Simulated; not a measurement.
ZnCdSe₂ (P-4m2) from a database structure, relaxed with r2SCAN, was run in a plane-wave code under altered settings. All numbers are computed, without spin polarisation but where a row says otherwise.

```
Zn Cd Se
1.0
     4.14984    0.00000    0.00000
     0.00000    4.14984    0.00000
     0.00000    0.00000    5.95692
Zn Cd Se
1 1 2
Direct
  0.50000 0.50000 0.50000
  0.00000 0.00000 0.00000
  0.00000 0.50000 0.72622
  0.50000 0.00000 0.27378
```

The base run's other keys:
```yaml
kpoints:
  mp_grid: { grid: [4, 4, 2] }
hamiltonian:
  xc: hse06
scf:
  occupations: { method: fixed }
  n_extra_bands: 5
```

It takes 18 iterations with 1971 plane waves at 420 eV and 12 k points, and leaves a mean stress of +0.70 GPa. The gap over this mesh is 1.810 eV. It ran on 4 threads of Intel(R) Xeon(R) Processor @ 2.50GHz (Skylake/Cascade Lake), on a shared host.

Outcomes, with energy and stress as changes against the base:

| setting | outcome | ΔF (meV/atom) | Δ mean stress (GPa) | gap on the mesh (eV) | iterations | wall time |
| --- | --- | --- | --- | --- | --- | --- |
| PBE hybrid, exx coeff 0.35, omega 0.1 1/Å | converged | – | -0.5 | 2.674 | 20 | 50 s |
| PBE hybrid, exx coeff 0.35, omega 0.2078 1/Å | converged | – | -0.4 | 2.250 | 19 | 52 s |
| PBE hybrid, exx coeff 0.1, unscreened | converged | – | +0.6 | 1.429 | 15 | 42 s |
| basis.ecutwfc: 250 | converged, warned | +840 | +0.1 | 1.829 | 19 | 26 s |

A dash marks a value that wasn't obtained or can't be compared. Stress is positive in compression. The base took 48 s. The base's mesh is coarse for a hybrid, so its own values aren't converged.

- PBE hybrid, exx coeff 0.35, omega 0.1 1/Å. That is 35 % exact exchange, screened with ω = 0.1 1/Å, against HSE06's 25 % screened at 0.208 1/Å. The mean stress moves by -0.5 GPa and the gap on the mesh by +0.865 eV (to 2.674). Totals of different functionals aren't comparable. The program warns that on this mesh the truncation of the exchange isn't bounded, so part of the change can be an error of the mesh.
- PBE hybrid, exx coeff 0.35, omega 0.2078 1/Å. That is 35 % exact exchange, screened with ω = 0.2078 1/Å, against HSE06's 25 % screened at 0.208 1/Å. The mean stress moves by -0.4 GPa and the gap on the mesh by +0.441 eV (to 2.250). Totals of different functionals aren't comparable.
- PBE hybrid, exx coeff 0.1, unscreened. That is 10 % exact exchange, at all ranges, against HSE06's 25 % screened at 0.208 1/Å. The mean stress moves by +0.6 GPa and the gap on the mesh by -0.381 eV (to 1.429). Totals of different functionals aren't comparable.
- basis.ecutwfc: 250. 919 plane waves in place of 1971. The free energy moves by +840 meV an atom, the mean stress by +0.1 GPa and the gap on the mesh by +0.020 eV (to 1.829). The basis is too small: these are errors of the cutoff. Warned: cutoff below recommended.

The runs are scalar-relativistic, without spin-orbit coupling.

The stress of a hybrid is loosely converged in these runs.

The meshes of the hybrids are coarse, so their gaps aren't converged to the digits shown.
